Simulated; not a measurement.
**LiAlGeO₄: field gradients at two levels of theory**

Cell: a Materials Project structure (computed, not necessarily an observed phase).

```
Li Al Ge O
1.0
     6.88476    3.97492    3.05816
    -6.88476    3.97492    3.05816
     0.00000   -7.94983    3.05816
Li Al Ge O
6 6 6 24
Direct
  0.94077 0.54107 0.77148
  0.54107 0.77148 0.94077
  0.77148 0.94077 0.54107
  0.05988 0.45988 0.22971
  0.45988 0.22971 0.05988
  0.22971 0.05988 0.45988
  0.86784 0.10034 0.27757
  0.10034 0.27757 0.86784
  0.27757 0.86784 0.10034
  0.38717 0.79326 0.56746
  0.79326 0.56746 0.38717
  0.56746 0.38717 0.79326
  0.13222 0.89917 0.72135
  0.89917 0.72135 0.13222
  0.72135 0.13222 0.89917
  0.61315 0.20520 0.43185
  0.20520 0.43185 0.61315
  0.43185 0.61315 0.20520
  0.74781 0.08800 0.41221
  0.08800 0.41221 0.74781
  0.41221 0.74781 0.08800
  0.25318 0.91196 0.58891
  0.91196 0.58891 0.25318
  0.58891 0.25318 0.91196
  0.67462 0.62053 0.95454
  0.62053 0.95454 0.67462
  0.95454 0.67462 0.62053
  0.32637 0.38047 0.04572
  0.38047 0.04572 0.32637
  0.04572 0.32637 0.38047
  0.64376 0.33854 0.31248
  0.33854 0.31248 0.64376
  0.31248 0.64376 0.33854
  0.35453 0.66052 0.68767
  0.66052 0.68767 0.35453
  0.68767 0.35453 0.66052
  0.94989 0.28172 0.96991
  0.28172 0.96991 0.94989
  0.96991 0.94989 0.28172
  0.04904 0.71796 0.03026
  0.71796 0.03026 0.04904
  0.03026 0.04904 0.71796
```

Atoms are numbered from 1 in the order listed; like atoms form one site, named after its first atom.

First run. Method: Kohn–Sham DFT, PBE, plane waves and PAW, scalar-relativistic, 420 eV cutoff, Γ-centred 3×3×3 k-points, Fermi–Dirac smearing 0.02 eV.

```csv
site,atom,V_zz (10²¹ V/m²),η
Li1,1,0.053,0.71
Li4,4,0.057,0.69
Al7,7,-0.69,0.64
Al10,10,0.87,0.94
Ge13,13,-1.84,0.85
Ge16,16,2.16,0.91
O19,19,9.54,0.49
O22,22,9.76,0.44
O25,25,9.34,0.50
O28,28,9.47,0.49
O31,31,8.96,0.43
O34,34,9.82,0.35
O37,37,9.78,0.42
O40,40,9.37,0.45
```

Second run. The same atoms and settings, except that the functional is r2SCAN and the cutoff is 500 eV.

Q: Given the first result, estimate the second.

A: 

```json
{"site": "Li1", "atom": "1", "V_zz": "0.049", "η": "0.82", "change of V_zz": "0.00"}
{"site": "Li4", "atom": "4", "V_zz": "0.055", "η": "0.82", "change of V_zz": "0.00"}
{"site": "Al7", "atom": "7", "V_zz": "-0.65", "η": "0.64", "change of V_zz": "+0.04"}
{"site": "Al10", "atom": "10", "V_zz": "0.83", "η": "0.93", "change of V_zz": "-0.04"}
{"site": "Ge13", "atom": "13", "V_zz": "-1.82", "η": "0.87", "change of V_zz": "+0.02"}
{"site": "Ge16", "atom": "16", "V_zz": "2.22", "η": "0.88", "change of V_zz": "+0.06"}
{"site": "O19", "atom": "19", "V_zz": "9.51", "η": "0.48", "change of V_zz": "-0.03"}
{"site": "O22", "atom": "22", "V_zz": "9.76", "η": "0.43", "change of V_zz": "0.00"}
{"site": "O25", "atom": "25", "V_zz": "9.31", "η": "0.47", "change of V_zz": "-0.03"}
{"site": "O28", "atom": "28", "V_zz": "9.44", "η": "0.47", "change of V_zz": "-0.03"}
{"site": "O31", "atom": "31", "V_zz": "8.87", "η": "0.42", "change of V_zz": "-0.09"}
{"site": "O34", "atom": "34", "V_zz": "9.76", "η": "0.33", "change of V_zz": "-0.06"}
{"site": "O37", "atom": "37", "V_zz": "9.73", "η": "0.40", "change of V_zz": "-0.05"}
{"site": "O40", "atom": "40", "V_zz": "9.26", "η": "0.43", "change of V_zz": "-0.11"}
```

The largest change of V_zz is on O40, from 9.37 to 9.26. In per cent, |V_zz| changes by -6 to -4 on Al, -1 to +3 on Ge, -1 to 0 on O (all sites that start above 0.5).

For the first run: At this cell the PBE pressure is 5 GPa, so with PBE the cell would grow if it were relaxed. The entry's cell may itself be off. The largest force is 0.4 eV/Å, so the atoms aren't at the calculated equilibrium and relaxing them would move these values. With these PAW files V_zz is typically within 2 to 3 % of all-electron values, but misses above 10 % occur on Li.
For the second run: With these PAW files V_zz is typically within 2 to 3 % of all-electron values, but misses above 10 % occur on Al, Li.

Of two timed runs behind this (inputs of 42 atoms), the shorter took 49 s of wall time and the longer 88 s, on one thread of Intel Xeon Platinum 8488C (Sapphire Rapids). Launch command: `dft run input.yaml --threads 1 --pin off --max-ram 2560MiB --backend cpu --events-out ev --progress --plain --runs-dir out`. The hosts were shared with other jobs. The program was a development build.
